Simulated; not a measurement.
Input and command of a calculation (plane waves; scalar-relativistic PAW potentials unless the input names others):

```yaml
crystal:
  lattice:
    - [4.1412871314, 0.0, 0.0]
    - [0.0, 4.1412871314, 0.0]
    - [0.0, 0.0, 4.1412871314]
  atoms:
    - { symbol: Zr, position: [0.0, -0.072441246, -0.036220623] }
    - { symbol: Pb, position: [0.5, 0.5, 0.5] }
    - { symbol: O, position: [0.5, 0.0, 0.0] }
    - { symbol: O, position: [0.0, 0.0, 0.5] }
    - { symbol: O, position: [0.0, 0.5, 0.0] }
basis:
  ecutwfc: 420
kpoints:
  mp_grid: { grid: [8, 8, 8], shift: [0.5, 0.5, 0.5] }
hamiltonian:
  xc: pbesol
scf:
  occupations: { method: cold, width: 0.001 }
output:
  forces: true
  eigenvalues: true
  stress: true
```

```bash
dft run input.yaml --threads 2 --pin off --max-ram 5120MiB --backend cpu --events-out ev --progress --plain --runs-dir out
```

Abridged log:
```
Pseudopotentials: kind: paw
Pseudopotential: Zr, paw, valence charge 12, recommended cutoff 420 eV (normal)
Pseudopotential: Pb, paw, valence charge 14, recommended cutoff 420 eV (normal)
Pseudopotential: O, paw, valence charge 6, recommended cutoff 420 eV (normal)
Functional definition: PBEsol
Crystal: 5 atoms, lattice volume = 71.024 Å³
Basis set: ecut = 420 eV, 1357 PW (Γ), exchange–correlation on 60×60×60 points (8 copies of the dense FFT grid, shifted against one another)
Bands: 27, of which v1, the nominal top of the filled ones, is band 22 counted from 1 (21 counted from 0)
Symmetry: 2 space group operations
Space group: Pm (ITA 6), of the structure as read, at distance tolerance 4.1e-5 Å
k-points: 128 of 512 (time reversal used)
Initial density: superposition of atomic densities (neutral atoms: chi_scale 0, normalization atom), corrected by the library's trained network
Initial wavefunctions: pseudopotential atomic-orbital guess
Functional: x = pbesol(κ = 0.804, μ = 0.12345679), c = pbesol(β = 0.046)
SCF iter   1: F=—  HF=-17570.046724 eV  |F-HF|=—  |Δ(HF+E_count)|=         —  Δρ=1.70e-2  dr2=1.79e-1  ethr=1.77e-3  ⟨swp⟩=7.1  Hψ=17216  notcnv=0
SCF iter   2: F=—  HF=-17570.009257 eV  |F-HF|=—  |Δ(HF+E_count)|=   3.75e-2  S|Δr|=    0.00e0  Δρ=4.39e-3  dr2=1.45e-2  ethr=4.08e-4  ⟨swp⟩=2.3  Hψ=5523  notcnv=0  defer=128
SCF iter   3: F=—  HF=-17570.006286 eV  |F-HF|=—  |Δ(HF+E_count)|=   2.97e-3  S|Δr|=    0.00e0  Δρ=1.04e-3  dr2=5.77e-4  ethr=3.29e-5  ⟨swp⟩=2.0  Hψ=4982  notcnv=0
automatic band count: iteration 3 solves 26 bands in place of 27: the levels show a gap, and the empty bands left out lie too high to hold charge; the band table lists the bands solved (type scf.n_extra_bands for more)
SCF iter   4: F=—  HF=-17570.006212 eV  |F-HF|=—  |Δ(HF+E_count)|=   7.36e-5  S|Δr|=    0.00e0  Δρ=1.27e-4  dr2=8.89e-6  ethr=1.31e-6  ⟨swp⟩=2.5  Hψ=5605  notcnv=0
SCF iter   5: F=—  HF=-17570.006148 eV  |F-HF|=—  |Δ(HF+E_count)|=   6.43e-5  S|Δr|=    0.00e0  Δρ=3.46e-5  dr2=6.82e-7  ethr=2.02e-8  ⟨swp⟩=2.1  Hψ=6161  notcnv=0
SCF iter   6: F=-17570.006148 eV  HF=-17570.006148 eV  |F-HF|=2.88e-8  |Δ(HF+E_count)|=   1.07e-7  S|Δr|=    0.00e0  Δρ=8.59e-6  dr2=5.18e-8  ethr=2.27e-10  ⟨swp⟩=5.5  Hψ=13751  notcnv=0
SCF 1 converged in 6 iterations: F = -17570.006148 eV  dr2 = 5.18e-8
SCF converged after 6 iterations
Stability not checked: this state was not tested for a lower state beside it, because cold or Methfessel-Paxton smearing, or corrected tetrahedra, fill the levels in a way that the test cannot read (fill_not_monotonic; see scf.lower_state_search)
Free energy (F): -17570.006148 eV
Harris-Foulkes:  -17570.006148 eV  (|F-HF|=2.88e-8)
Internal energy: -17570.006148 eV  (E = F + TS)
E sigma→0 (E₀):  -17570.006148 eV
Fermi energy:    10.801791 eV
Step filling:    the computed levels leave a gap of 2.4300 eV = 2430.0 smearing widths at the electron count; against every level under it full and every level over it empty, smearing changes F+E_penalty+E_count by +0.00e0 meV and its σ→0 estimate by +0.00e0 meV
--- Forces (eV/Å), atoms counted from 1 ---
  atom   1  Zr     0.00000000     6.13495653     1.74190231
  atom   2  Pb     0.00000000    -0.71932643    -0.39342056
  atom   3  O      0.00000000    -0.15942136     0.00677670
  atom   4  O      0.00000000    -0.06245550    -1.64323745
  atom   5  O      0.00000000    -5.19381701     0.28802348
--- Stress (GPa, compression-positive) ---
       -0.035631       0.000000       0.000000
        0.000000      16.916085      -1.660159
        0.000000      -1.660159       3.947273
  P = ⅓ Tr σ = 6.9426 GPa (69.426 kbar)
```

Apart from outputs and empty bands, the input differs from a reference run on usual settings in scf.occupations.method: "gaussian" → "cold"; scf.occupations.width: 0.05 → 0.001; kpoints.mp_grid.shift: not typed → [0.5, 0.5, 0.5]. The reference, at the same geometry (not necessarily relaxed), gave pressure 6.94 GPa, largest force 6.377 eV/Å, gap on the mesh 2.05 eV. This run converged in 6 SCF iterations (reference: 6) with an energy at zero smearing 0.05 meV/atom below the reference's, pressure 6.94 GPa, largest force 6.377 eV/Å, gap on the mesh 2.43 eV.

The run took 22 s on 2 threads of Intel(R) Xeon(R) Processor @ 2.50GHz (Skylake/Cascade Lake), with other jobs on the host, peak memory 0.49 GiB.